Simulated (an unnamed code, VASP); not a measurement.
**Two plane-wave programs on EuS**

INCAR

```
PREC     = Accurate       # precision mode
ENCUT    = 520            # plane-wave cutoff, eV
EDIFF    = 1E-7           # SCF threshold, eV
ISMEAR   = 0              # smearing method
SIGMA    = 0.02           # smearing width, eV
LREAL    = F              # projectors in reciprocal space
LASPH    = T              # aspherical terms in the spheres
NELM     = 150            # most SCF steps
ALGO     = Fast           # electronic algorithm
ISIF     = 2              # what is computed and relaxed
LWAVE    = F              # write WAVECAR
LCHARG   = T              # write CHGCAR
ISPIN    = 2              # spin polarisation
MAGMOM   = 7 0            # initial moments
LORBIT   = 11             # projections on sites
LMAXMIX  = 6              # l up to which the mixer works
GGA      = PE             # functional
LELF     = T              # ELF
LVHAR    = T            
NBANDS   = 22             # bands
```

File KPOINTS:

```
Automatic mesh
0
Gamma
  10 10 10
```

Contents of POSCAR:

```
EuS
1.0
    0.0000000000      2.9785000000      2.9785000000
    2.9785000000      0.0000000000      2.9785000000
    2.9785000000      2.9785000000      0.0000000000
Eu S
1 1
Direct
    0.0000000000      0.0000000000      0.0000000000
    0.5000000000      0.5000000000      0.5000000000
```

Input for the unnamed code:

```yaml
crystal:
  lattice:
    - [0.0, 2.9785, 2.9785]
    - [2.9785, 0.0, 2.9785]
    - [2.9785, 2.9785, 0.0]
  atoms:
    - { symbol: Eu, position: [0.0, 0.0, 0.0], spin: 7.0 }
    - { symbol: S, position: [0.5, 0.5, 0.5] }
magnetization:
  spin_polarized: true
scf:
  occupations: { method: gaussian, width: 0.02 }
output:
  eigenvalues: true
  populations: true
  write_density: true
  write_potential: true
  elf: true
  volumetric_format: npy
hamiltonian:
  xc: pbe
kpoints:
  mp_grid: { grid: [10, 10, 10] }
```

Alike in both runs: task single point; functional PBE; k mesh 10 × 10 × 10; occupations gaussian, width 0.02 eV; collinear spin.

```csv
,VASP,unnamed code
version,VASP 6.6.1,unnamed code
potentials or method,"VASP PAW PBE potentials, release 64 (Eu, S)","scalar-relativistic, plane waves, PAW"
plane-wave cutoff (eV),520,420
valence electrons in the cell,23,23
```

|  | VASP | unnamed code | unnamed code less VASP |
| --- | --- | --- | --- |
| gap on the k mesh at the Fermi level (eV) | none | none | - |
| net moment per atom (μB) | 3.49 | 3.50 | +0.003 |
| size of the moment on the site where the two differ most (μB) | 6.59 | 6.76 | +0.172 |

Site moments also hang on the region over which each program counts them. A gap of «none» marks a metal or a gap that the smearing closes.

Caveats: spin-orbit coupling is left out, which moves the levels of the heavy elements; a cell with one magnetic atom can't hold antiferromagnetic order, which such compounds often take; without U or exact exchange the f levels are misplaced, which can close gaps and shift moments and volumes. The state reached can hang on the start; a lower one may exist. With open d or f shells a metallic result of PBE can be an artefact of self-interaction; +U or a hybrid may open a gap.

Cost of the runs:

- unnamed code: 8.8 s of wall time on 2 threads of an Intel Xeon Platinum 8259CL (Skylake/Cascade Lake), started by `dft run input.yaml --threads 2 --pin off --max-ram 6144MiB --backend cpu --events-out ev --progress --plain --runs-dir out`.

Each time is that of a single run on a shared host, so it is rough. A time includes anything else that the run computed. The unnamed code was a development build. These times show the scale of the cost.
